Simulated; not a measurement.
## TaN: the change of energy less free atoms and pressure with volume scale

All results are calculated. Periodic Kohn-Sham DFT of a crystal at fixed atoms, scaled to volume_scale times the given cell; pressure positive in compression, energy less spherical unpolarised free atoms, largest_vzz the field gradient of largest size among the nuclei.

The cell before it is scaled or strained (space group P-6m2, No. 187):
```
TaN
1.0
      2.9380     0.0000     0.0000
     -1.4690     2.5444     0.0000
      0.0000     0.0000     2.8830
Ta N
1 1
Direct
  0.33333 0.66667 0.50000
  0.00000 0.00000 0.00000
```

Settings of every row: method all-electron LAPW; functional PBE; relativity scalar; k mesh 12x12x10; filling fermi-dirac; smearing width 0.02 eV; basis error target 0.5 meV/atom; nucleus gaussian.

Atom start moment: 0 on all atoms.

Limits: no spin-orbit coupling on heavy atoms.

| row | volume scale | V (Å³/atom) | energy less free atoms (eV/atom) | pressure (GPa) |
| --- | --- | --- | --- | --- |
| 1 | 0.94 | 10.129 | -10.1256 | 29.917 |
| 2 | 0.9405 | 10.135 | -10.1266 | 29.673 |
| 3 | 0.96 | 10.345 | -10.1595 | 20.667 |
| 4 | 0.97 | 10.453 | -10.1719 | 16.395 |
| 5 | 0.98 | 10.56 | -10.1816 | 12.341 |
| 6 | 1 | 10.776 | -10.193 | 4.845 |
| 7 | 1.01 | 10.884 | -10.1951 | 1.382 |
| 8 | 1.02 | 10.991 | ? | ? |
| 9 | 1.03 | 11.099 | -10.1926 | -5.022 |
| 10 | 1.04 | 11.207 | -10.1882 | -7.981 |
| 11 | 1.06 | 11.422 | -10.1737 | -13.451 |

Question: what energy less free atoms and pressure should row 8 give?

Worked fit of energy less free atoms. Take u = (V_r/V)^(2/3) − 1 with V_r = 10.668 Å³ an atom, which is twice the finite (Eulerian) strain; such expansions in the strain, on which the Birch-Murnaghan equation of state is built, carry the rest volume and the bulk modulus. The shown rows have u = 0.03517, 0.03476, 0.02071, 0.01367, 0.00681, -0.00669, -0.01327, -0.02606, -0.03233, -0.04451. Least squares give energy less free atoms = −10.18853 + 0.8524 × u + 26.665 × u² eV/atom; a straight line predicts inner rows, each left out in turn, worse (root mean square 0.016 against 8.4e-05 eV/atom). The rows lie off it by 0.0000, 0.0001, -0.0001, 0.0000, -0.0001, 0.0000, 0.0000, 0.0000, 0.0000, -0.0001. Its lowest point lies at u = -0.0160, or V = 10.93 Å³ an atom, and the curvature there gives the bulk modulus at fixed shape and fractions, B = (4/9)(1 + u)² E″(u)/V = 336 GPa. Letting shape and atoms relax would as a rule lower it, by much in layered, chain or molecular crystals. The withheld row has u = -0.01969, so the fit gives −10.18853 + 0.8524 × (-0.01969) + 26.665 × (-0.01969)² = -10.1950 eV/atom.

The calculation gave -10.1949 eV/atom. The fit lies 0.0001 eV/atom (0.14 % of the column's range) below it, one unit of the last digit.

Worked fit of pressure. Take u = (V_r/V)^(2/3) − 1 with V_r = 10.668 Å³ an atom, which is twice the finite (Eulerian) strain; such expansions in the strain, on which the Birch-Murnaghan equation of state is built, carry the rest volume and the bulk modulus. The shown rows have u = 0.03517, 0.03476, 0.02071, 0.01367, 0.00681, -0.00669, -0.01327, -0.02606, -0.03233, -0.04451. Least squares give pressure = 8.502 + 556.284 × u + 1468.33 × u² + 1133 × u³ GPa; a parabola predicts inner rows, each left out in turn, worse (root mean square 0.025 against 0.015 GPa). The rows lie off it by -0.015, 0.013, 0.005, 0.011, -0.018, -0.001, 0.006, -0.004, 0.005, -0.002 (root mean square 0.0097 GPa). The pressure vanishes at u = -0.0159, or V = 10.93 Å³ an atom, and there the bulk modulus at fixed shape and fractions is B = −V dP/dV = (2/3)(1 + u) dP/du = 335 GPa. Letting shape and atoms relax would as a rule lower it, by much in layered, chain or molecular crystals. The withheld row has u = -0.01969, so the fit gives 8.502 + 556.284 × (-0.01969) + 1468.33 × (-0.01969)² + 1133 × (-0.01969)³ = -1.891 GPa.

The calculation gave -1.904 GPa. The fit lies 0.013 GPa (0.03 % of the column's range) above it; its largest miss of a shown row is 0.018 GPa.

Cost: 10 timed runs behind this (inputs of 2 atoms) needed 51 to 62 s of wall time each (median 54 s), on one thread of Arm Neoverse V2. Launch command: `dft run input.yaml --threads 1 --pin off --max-ram 3072MiB --backend cpu --events-out ev --progress --plain --runs-dir out`. The hosts were shared, and the program was a development build.
